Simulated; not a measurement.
MgAu:

```
Au Mg
1.0
     3.25900    0.00000    0.00000
     0.00000    3.25900    0.00000
     0.00000    0.00000    3.25900
Au Mg
1 1
Direct
  0.00000 0.00000 0.00000
  0.50000 0.50000 0.50000
```

Base run:

| Quantity | Value |
| --- | --- |
| Program | unnamed code |
| Functional | PBEsol |
| Potentials or basis | all-electron LAPW, inner shells corrected to Dirac's equation |
| Cutoff | 206 eV (chosen from the basis error) |
| Basis error allowed | 0.001 eV/atom |
| k mesh | 8 × 8 × 8 |
| Occupations | fermi-dirac, width 0.05 eV |
| Spin | no spin polarisation |

Its results: pressure 0.3 GPa.

Task: After a change of settings the same cell gave: pressure 12.0 GPa. Which change was it?
A. potentials or basis from all-electron LAPW, inner shells corrected to Dirac's equation to all-electron LAPW, non-relativistic
B. potentials or basis from all-electron LAPW, inner shells corrected to Dirac's equation to all-electron PAW datasets made for the crystal
C. potentials or basis from all-electron LAPW, inner shells corrected to Dirac's equation to all-electron LAPW, scalar-relativistic

Result: A.

Caveats: relativity is left out, which matters for the heavier elements (some runs).

The runs don't all hold the same shells in valence.

Wall times with 2 atoms in the input: PBEsol single point, 7.7 s; PBEsol band structure (3 runs), 8.9 to 13 s each. They ran on one thread of AMD EPYC 7R43 (Zen 3). Each time covers all that its run computed. The hosts were shared, so the times are rough. The program was a development build.
